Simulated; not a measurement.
Below is the output of a Python script on the Python package of the program (0.2.0) that makes a convergence test of the k-point mesh of AgNO3, space group R3m. Write a script that gives it. Level of theory (first run): PBEsol, PAW, cutoff 435 eV, 2×2×2 k-points, Fermi-Dirac smearing of 0.02 eV. The script varies mesh: (2, 2, 2), (4, 4, 4), (6, 6, 6), (8, 8, 8).

Contents of `agno3.xyz`:
```text
5
Lattice="2.598 1.499956 2.83 -2.598 1.499956 2.83 0.0 -2.999912 2.83" Properties=species:S:1:pos:R:3 pbc="T T T"
Ag    0.00000000    0.00000000    0.00000000
N     0.00000000    0.00000000    3.62438100
O     1.03971960   -0.60028239    3.59891100
O     0.00000000    1.20056478    3.59891100
O    -1.03971960   -0.60028239    3.59891100
```

```console
$ python kconv.py
     mesh  F/atom (eV)  iterations  k-points
(2, 2, 2)  -1915.30382           7         4
(4, 4, 4)  -1915.31221           7        13
(6, 6, 6)  -1915.31224           7        32
(8, 8, 8)  -1915.31226           7        65
(2, 2, 2): +8.44 meV/atom
(4, 4, 4): +0.05 meV/atom  (within 1 meV)
(6, 6, 6): +0.02 meV/atom  (within 1 meV)
```

One script that gives this output:

The script, `kconv.py`:
```python
from dataclasses import dataclass

import dft as az
import pandas as pd


@dataclass(frozen=True)
class RunConfig:
    functional: str = "pbesol"
    smearing_width: float = 0.02


cfg = RunConfig()

agno3 = az.Crystal.from_extxyz("agno3.xyz")

job = (
    agno3.calculation()
    .functional(cfg.functional)
    .basis(16 * az.Ha)
    .occupations(az.OccupationsMethod.FERMI_DIRAC, width=cfg.smearing_width)
)

rows = []
for value in [(2, 2, 2), (4, 4, 4), (6, 6, 6), (8, 8, 8)]:
    rep = job.kpoints(mesh=value).run().report
    rows.append((value, rep["free_energy_ev"] / len(rep["lattice"]["sites"]), rep["n_iterations"], rep["n_kpoints"]))

table = pd.DataFrame(rows, columns=["mesh", "F/atom (eV)", "iterations", "k-points"])
print(table.round(5).to_string(index=False))

for row in rows[:-1]:
    shift = 1000 * (row[1] - rows[-1][1])
    print(f"{row[0]}: {shift:+.2f} meV/atom" + ("  (within 1 meV)" if abs(shift) < 1 else ""))
```

From 4×4×4 on it stays within 1 meV an atom of the value at 8×8×8; the first row (2×2×2) is off by 8.4 meV and the last but one by 0.02 meV.

The starting cell is as deposited in a crystallographic database; the results hold for this polymorph, which needn't be the stable one. Shifts are counted from the finest mesh, which is itself no proven limit. Wall time of the script: 17 s on 1 thread of Intel(R) Xeon(R) Platinum 8175M CPU @ 2.50GHz (Skylake/Cascade Lake), with other jobs on the host, peak memory 0.53 GiB.
